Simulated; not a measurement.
Crystal: TiSi.

```xyz
2
Lattice="3.7989 0.0000 0.0000 0.0000 1.8067 2.1395 0.0000 -1.8067 2.1395" Properties=species:S:1:pos:R:3 pbc="T T T"
Ti    0.0000    0.0000    0.1919
Si    1.8995    0.0000    2.3819
```

The cell comes from a database or a generator and needn't be the stable form of this composition.

A run of the program on this cell left the log below. Logs are shortened: lines on timing, memory, paths and dates and some standing lists are left out, and cuts for length are marked.

```text
Warning: RAYON_NUM_THREADS=1 ignored (pool sized by the plan → 1); use --threads N
LAPW: plane waves up to 7.906 Å⁻¹, error target 1.0e-3 eV per atom; Si in spheres of 1.222 Å, 12 of its electrons in bands, Dirac shells []; Ti in spheres of 1.400 Å, 12 of its electrons in bands, Dirac shells [] (how accurate: hamiltonian.pseudopotentials.lapw.basis_error, Limitations)
Engine: dft, x86_64-unknown-linux-gnu
Pseudopotentials: kind: all_electron
Pseudopotential: Ti, LAPW, valence charge 12, lapw/all_electron/none/Ti, Schrödinger's equation, point nucleus
Pseudopotential: Si, LAPW, valence charge 12, lapw/all_electron/none/Si, Schrödinger's equation, point nucleus
Functional definition: PBEsol
  exchange = pbesol_x
  correlation = pbesol_c
Crystal: 2 atoms, lattice volume = 29.369 Å³
Basis set: ecut = 238.13006842841085 eV, 253 PW (Γ), exchange–correlation at level 2
Bands: 16, of which v1, the nominal top of the filled ones, is band 12 counted from 1 (11 counted from 0)
Symmetry: 4 space group operations
Space group: Amm2 (ITA 38), of the structure as read, at distance tolerance 3.1e-5 Å
k-points: 124 of 700 (time reversal used)
Non-local potential: Ti, projectors of the file, none
Non-local potential: Si, projectors of the file, none
Initial density: superposition of atomic densities (chi_scale 0.1, normalization cell, long waves kept (reshape's long-wave potential 0.00 eV rms))
Initial wavefunctions: plane waves of lowest kinetic energy (no species holds an atomic orbital)
Functional: x = pbesol(κ = 0.804, μ = 0.12345679012345678), c = pbesol(β = 0.046)
iter 1 solved again at ethr=8.39e-4 eV; its pass at ethr=1.00e-1 eV (dr2=2.01e-1 eV) is discarded
SCF iter   1: F=—  HF=-30948.233591 eV  |F-HF|=—  |Δ(HF+E_count)|=         —  Δρ=2.36e-2  dr2=2.01e-1  ethr=8.39e-4  ⟨swp⟩=2.7  Hψ=13978  notcnv=0
preconditioner: auto → none  [metal: Δε(μ)=0.013 eV  Ē_g=6.270 eV  σ=0.050 eV  W_gap=0.06  n_scr=6 (ndim 8)  ℏωp=19.4 eV  f_vac=0.000  D(μ)=1.17/eV (n_scr^D=6)  sad-step TF]
SCF iter   2: F=—  HF=-30948.121586 eV  |F-HF|=—  |Δ(HF+E_count)|=   1.12e-1  Δρ=1.77e-2  dr2=2.25e-1  ethr=8.39e-4  ⟨swp⟩=2.2  Hψ=6236  notcnv=0
SCF iter   3: F=—  HF=-30948.127927 eV  |F-HF|=—  |Δ(HF+E_count)|=   6.34e-3  Δρ=1.67e-2  dr2=1.86e-1  ethr=8.39e-4  ⟨swp⟩=3.0  Hψ=6962  notcnv=0  defer=1
iter 4 solved again at ethr=1.29e-5 eV; its pass at ethr=7.76e-4 eV (dr2=3.09e-3 eV) is discarded
SCF iter   4: F=—  HF=-30948.050731 eV  |F-HF|=—  |Δ(HF+E_count)|=   7.72e-2  Δρ=3.35e-3  dr2=3.07e-3  ethr=1.29e-5  ⟨swp⟩=2.1  Hψ=10228  notcnv=0
SCF iter   5: F=—  HF=-30948.050364 eV  |F-HF|=—  |Δ(HF+E_count)|=         —  Δρ=3.56e-4  dr2=8.84e-5  ethr=1.28e-5  ⟨swp⟩=2.0  Hψ=5745  notcnv=0
the basis was enlarged: its passes take 292.7 KiB over the memory plan, 1 of 1 planned eigensolver slots
SCF iter   6: F=—  HF=-30948.050312 eV  |F-HF|=—  |Δ(HF+E_count)|=   5.14e-5  Δρ=4.28e-5  dr2=4.75e-7  ethr=3.68e-7  ⟨swp⟩=2.3  Hψ=5780  notcnv=0
SCF iter   7: F=—  HF=-30948.050312 eV  |F-HF|=—  |Δ(HF+E_count)|=   1.06e-7  Δρ=1.31e-5  dr2=1.17e-7  ethr=1.98e-9  ⟨swp⟩=3.0  Hψ=6179  notcnv=0
SCF iter   8: F=-30948.050312 eV  HF=-30948.050312 eV  |F-HF|=5.81e-9  |Δ(HF+E_count)|=   5.32e-8  Δρ=2.68e-6  dr2=4.23e-9  ethr=4.85e-10  ⟨swp⟩=2.0  Hψ=5745  notcnv=0
SCF 1 converged in 8 iterations: F = -30948.050312 eV  dr2 = 4.23e-9
NSCF: frozen V_eff on 57 k-points
SCF converged after 8 iterations
Free energy (F): -30948.050312 eV
Harris-Foulkes:  -30948.050312 eV  (|F-HF|=5.81e-9)
Internal energy: -30948.041294 eV  (E = F + TS)
E sigma→0 (E₀):  -30948.045803 eV
Entropy (-TS):   -0.009018 eV (-4.509 meV/atom)
Fermi energy:    14.220293 eV
--- Per-component energies (eV) ---
  E_band       = -801.352377
  E_kinetic    = 30906.391184
  E_xc         = -1668.674521
  E_electrostatic = -60185.757958  (all electrons and nuclei)
  E_smearing   = -0.009018  (= −TS)
  E_closure    = 0.000000  (closes the sum)
  E_atoms      = -30933.786439  (free atoms, spherical and without spin; not in F)
  Σ components = -30948.050312   (vs F -30948.050312, Δ=0.00e0)
  Basis errors (estimates in eV, not in F): energy 1.3e-4 per atom: plane waves 8.8e-5 (4.6e-5 summed), levels above the bands 7.7e-35, relativity 0.0e0, radial functions 4.4e-5, core shells 6.9e-8; eigenvalues (radial functions only) 1.5e-6; not estimated: angular momenta, meshes, grids; target (lapw.basis_error) 1.0e-3; muffin-tin radii Si 1.222 Å, Ti 1.400 Å
--- Forces (eV/Å), atoms counted from 1 ---
  atom   1  Ti    -0.00000000     0.00000000     0.04274864
  atom   2  Si     0.00000000    -0.00000000    -0.04274723
  max |Σ_I F_I| component: 1.40e-6 eV/Å
--- Stress (GPa, compression-positive) ---
       -3.427826      -0.000000      -0.000000
       -0.000000      -4.016982       0.000000
       -0.000000       0.000000      -5.332650
  P = ⅓ Tr σ = -4.2592 GPa (-42.592 kbar)
--- Band table (eV; the first three rows and the last of 124) ---
  k-point 0: bands = ["-118.7945", "-75.8019", "-75.7647", "-75.7183", "-41.2102", "-18.4784", "-18.0753", "-17.9594", "2.6967", "11.9187", "12.7071", "13.1855", "15.8650", "16.5741", "17.0328", "19.4223"]
  k-point 1: bands = ["-118.7944", "-75.8021", "-75.7648", "-75.7183", "-41.2032", "-18.4716", "-18.1055", "-17.9804", "2.8961", "12.0685", "12.5547", "13.1696", "16.0601", "16.6171", "16.8176", "18.3650"]
  k-point 2: bands = ["-118.7944", "-75.8025", "-75.7651", "-75.7182", "-41.1849", "-18.4538", "-18.2238", "-17.9943", "3.4838", "12.2038", "12.3037", "12.8926", "16.3539", "16.4370", "16.9006", "16.9619"]
  k-point 123: bands = ["-118.7939", "-75.8053", "-75.7670", "-75.7179", "-41.0681", "-18.5168", "-18.4368", "-18.3731", "9.4446", "10.1458", "11.0640", "11.5523", "15.8986", "16.4332", "17.6081", "18.3542"]
```

Write the input and the command behind it.

Band structure with PBEsol, no spin polarisation. The files as run (others can give the same):

input.yaml
```yaml
crystal:
  lattice:
    - [3.798949, 0.0, 0.0]
    - [0.0, 1.806697, 2.139481]
    - [0.0, -1.806697, 2.139481]
  atoms:
    - { symbol: Ti, position: [0.0, 0.044836, 0.044836] }
    - { symbol: Si, position: [0.5, 0.556664, 0.556664] }
kpoints:
  mp_grid: { grid: [7, 10, 10] }
  band_path:
    path:
      - [0.0, 0.0, 0.0]
      - [0.0, 0.428276372, -0.428276372]
      - [0.0, 0.0, -0.5]
      - [-0.5, 0.0, -0.5]
      - [-0.5, 0.428276372, -0.428276372]
      - [-0.5, 0.0, 0.0]
      - [0.0, 0.0, 0.0]
      - [0.0, -0.5, -0.5]
    npoints: 8
scf:
  occupations: { method: fermi_dirac, width: 0.05 }
hamiltonian:
  xc: pbesol
  pseudopotentials:
    kind: all_electron
    lapw: { basis_error: 0.001 }
    relativity: none
output:
  forces: true
  stress: true
  eigenvalues: true
```

Potentials or basis: all-electron LAPW, non-relativistic.
Run with:
```bash
$ dft run input.yaml --threads 1 --pin off --max-ram 3072MiB --backend cpu --events-out ev --progress --plain --runs-dir out
```

Timing: the PBEsol band structure behind this (2 atoms in its input) took 48 s on one thread of Intel Xeon at 2.5 GHz (Skylake/Cascade Lake), with a peak memory of 0.37 GiB. The host was shared with other jobs. The program was a development build.
